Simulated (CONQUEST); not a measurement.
## HfPbO3 under changes of volume

One of the cells (14.351 Å³/atom); the others are scaled copies at fixed shape and fractional positions:

```xyz
5
Lattice="4.1555 0.0000 0.0000 0.0000 4.1555 0.0000 0.0000 0.0000 4.1555" Properties=species:S:1:pos:R:3 pbc="T T T"
Pb    0.0000    0.0000    0.0000
Hf    2.0777    2.0777    2.0777
O     0.0000    2.0777    2.0777
O     2.0777    0.0000    2.0777
O     2.0777    2.0777    0.0000
```

The cell comes from a database or a generator and needn't be the stable form of this composition.

```yaml
Program: CONQUEST 1.3
Functional: PBE
Potentials_or_basis: PseudoDojo NC PBE, DZ, grid of 48 × 48 × 48 points
k_mesh: 7 × 7 × 7
Occupations: fermi-dirac, width 0.05 eV
Spin: no spin polarisation
```

```csv
volume (Å³/atom),energy over the lowest point (meV/atom),pressure (GPa),gap on the mesh (eV)
13.490,29.33,12.3,2.88
13.777,11.80,7.2,2.80
14.064,2.78,3.1,2.72
14.351,0.00,0.2,2.64
14.638,2.46,-3.1,2.57
14.925,?,?,?
15.212,25.16,-9.2,2.42
```

Task: What does the run at 14.925 Å³/atom give?

Result: Energy over the lowest point 11.12 meV/atom; pressure -6.5 GPa; gap on the mesh 2.49 eV.

Worked out: A Birch-Murnaghan fit of order 3 (a polynomial in V^(-2/3)) to the other rows has its minimum at 14.34 Å³/atom with B0 = V·E''(V) = 170 GPa and B' = 3.9. It gives 11.46 meV/atom at 14.925 Å³/atom, against the run's 11.12, and -dE/dV = -6.3 GPa, against -6.5. A straight line through the other rows of the gap, of slope -3.83 eV per unit of ln V, gives 2.49 eV, against the run's 2.49.

Energies are extrapolated to zero smearing.

Caveats: the atomic basis is small; spin-orbit coupling is left out, which as a rule narrows the gap of such compounds by several tenths of an eV; an odd mesh through Γ misses points on the zone boundary, where band edges often lie; the basis of atomic orbitals isn't converged, which shifts pressures, moduli and gaps.

Cost: 7 timed runs behind this (PBE equation of state) needed 63 to 70 s of wall time each (median 66 s), on one thread of Intel Xeon Platinum 8488C (Sapphire Rapids). Launch command: `OMP_NUM_THREADS=1 Conquest`. The hosts were shared with other jobs, which can slow a run.
